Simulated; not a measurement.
**In2Au: the effect of functional**

In2Au:

```
CELL_PARAMETERS angstrom
0.00000 3.31476 3.31476
3.31476 0.00000 3.31476
3.31476 3.31476 0.00000
ATOMIC_POSITIONS crystal
Au 0.00000 0.00000 0.00000
In 0.75000 0.75000 0.75000
In 0.25000 0.25000 0.25000
```

The cell isn't the ideal one: volume scaled by 1.06.

Alike in all runs:

- Program: an electronic-structure code
- Task: single point
- Potentials or basis: built-in PAW
- k mesh: 7 × 7 × 7
- Occupations: fermi-dirac, width 0.05 eV
- Spin: no spin polarisation

**Question.** One run gave: pressure -4.2 GPa. Which functional did it use?
A. PBE
B. PBEsol
C. r2SCAN
D. LDA

**Answer.** D.

```csv
functional,cutoff,pressure (GPa)
LDA,420 eV (not typed: the program's choice for these potentials),-4.2
PBE,420 eV (not typed: the program's choice for these potentials),2.1
PBEsol,420 eV (not typed: the program's choice for these potentials),-2.0
r2SCAN,500 eV (not typed: the program's choice for these potentials),-1.2
```

Caveats: the PAW data sets come from PBE, with cores solved anew for the run's functional, which leaves a small shift of forces and pressure (some runs).

Time and hardware: 4 timed runs behind this (inputs of 3 atoms) took 0.9 to 2.2 s of wall time each, on 1 to 2 threads of Intel Xeon Platinum 8488C (Sapphire Rapids) or Intel Xeon at 2.3 GHz. The hosts were shared, and the program was a development build.
